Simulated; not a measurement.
Crystal: NaVF3.

```
V Na F
1.0
     4.16784    0.00000    0.00000
     0.00000    4.16784    0.00000
     0.00000    0.00000    4.16784
V Na F
1 1 3
Direct
  0.50000 0.50000 0.50000
  0.00000 0.00000 0.00000
  0.50000 0.50000 0.00000
  0.50000 0.00000 0.50000
  0.00000 0.50000 0.50000
```

The cell comes from a database or a generator and needn't be the stable form of this composition.

| Item | Value |
| --- | --- |
| Program | unnamed code |
| Task | single point |
| Functional | PBE |
| Potentials or basis | built-in PAW |
| Cutoff | 420 eV (not typed: the program's choice for these potentials) |
| k mesh | 7 × 7 × 7 |
| Occupations | fermi-dirac, width 0.05 eV |
| Spin | collinear spin, ferromagnetic start |
| Starting moments | [2.0, 0.0, 0.0, 0.0, 0.0] μB |

On this cell: pressure -2.4 GPa; largest force zero by symmetry; net moment 2.98 μB per cell; site moments V +2.21; Na +0.00; F +0.03 μB; band gap on the k mesh none (metal or under the smearing width).

The same run follows on a disturbed copy (atoms moved at random, drawn with an rms of 0.05 Å):

```
V Na F
1.0
     4.16784    0.00000    0.00000
     0.00000    4.16784    0.00000
     0.00000    0.00000    4.16784
V Na F
1 1 3
Cartesian
  2.1137 2.0829 2.0818
  0.0302 -0.0230 -0.0515
  2.0616 2.1046 -0.0009
  2.0536 -0.0073 2.0846
  0.0430 2.1048 2.1082
```

Q: What changes?

A: The energy (extrapolated to zero smearing) moves by +0.8 meV/atom; pressure -2.4 GPa; largest force 0.202 eV/Å; net moment 2.98 μB per cell; site moments V +2.20; Na +0.00; F +0.03 μB; band gap on the k mesh none (metal or under the smearing width).

Forces in eV/Å, atoms in the order of the input:
```
V    0.012 -0.030  0.000
Na   0.069 -0.033 -0.030
F    0.058 -0.011 -0.003
F    0.062  0.085  0.023
F   -0.201 -0.011  0.010
```

Caveats: semilocal functionals often make such compounds metallic where correlation or magnetic order opens a gap, which also shifts bond lengths.

Of two timed runs behind this (PBE single point; inputs of 5 atoms), the shorter took 5 s of wall time and the longer 64 s, on 2 threads of Arm Neoverse V1. Launch command: `dft run input.yaml --threads 2 --pin off --max-ram 5120MiB --backend cpu --events-out ev --progress --plain --runs-dir out`. The hosts were shared, and the program was a development build.
